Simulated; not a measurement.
HgS: what symmetry allows forces and stress to be

```xyz
2
Lattice="0.0000 2.9290 2.9290 2.9290 0.0000 2.9290 2.9290 2.9290 0.0000" Properties=species:S:1:pos:R:3 pbc="T T T"
Hg    0.0450    0.0000    0.0000
S     4.3935    4.3935    4.3935
```

Computed with DFT PBE, scalar-relativistic, plane waves, PAW.

Plane waves to 420 eV, a k mesh through Γ of 12×12×12 on the computed 2-atom cell and Gaussian smearing (0.10 eV); no spin polarisation.

This distorted cell has space group Imm2, with 4 operations.

**Question.** Without a calculation: in which directions can each atom feel a force?

**Answer.** A force must be left unchanged by every operation that keeps its atom in place, so it lies in the space that those operations leave fixed. Atoms that the group maps onto each other feel forces of one size.
```tsv
atom	site symmetry	operations at the site	equivalent to atom	allowed force (Cartesian)
Hg1	mm2	4	1	along (1.00, 0.00, 0.00)
S2	mm2	4	2	along (1.00, 0.00, 0.00)
```

That leaves 2 independent force components of 6, tied by 1 condition that the forces sum to zero, so 1 remains. A relaxation in this cell that keeps the symmetry moves the atoms in these directions alone.

**Question.** And the stress tensor?

**Answer.** It must be invariant under the point group, which leaves 3 independent components: xz, xy vanish; yy = zz.

**Question.** Do the computed values obey this?

**Answer.** Yes. Forces (eV/Å):
```
Hg1 -0.146  0.000  0.000
S2   0.146  0.000  0.000
```

Stress (GPa, compression positive, xx yy zz yz xz xy): 4.02 4.09 4.09 -0.83 0.00 0.00. The program imposes the same operations on density, forces and stress, so this confirms the analysis and is no independent test of the calculation.

Spin–orbit coupling is left out, which can shift energies with elements as heavy as these.

This zinc-blende form isn't the usual stable structure of the compound.

The PBE single point behind this (2 atoms in its input) took 30 s (wall time) on one thread (processor not recorded). The command was `dft run input.yaml --threads 1 --pin off --max-ram 1331MiB --backend cpu --events-out ev --progress --plain --runs-dir out`. The program was a development build.
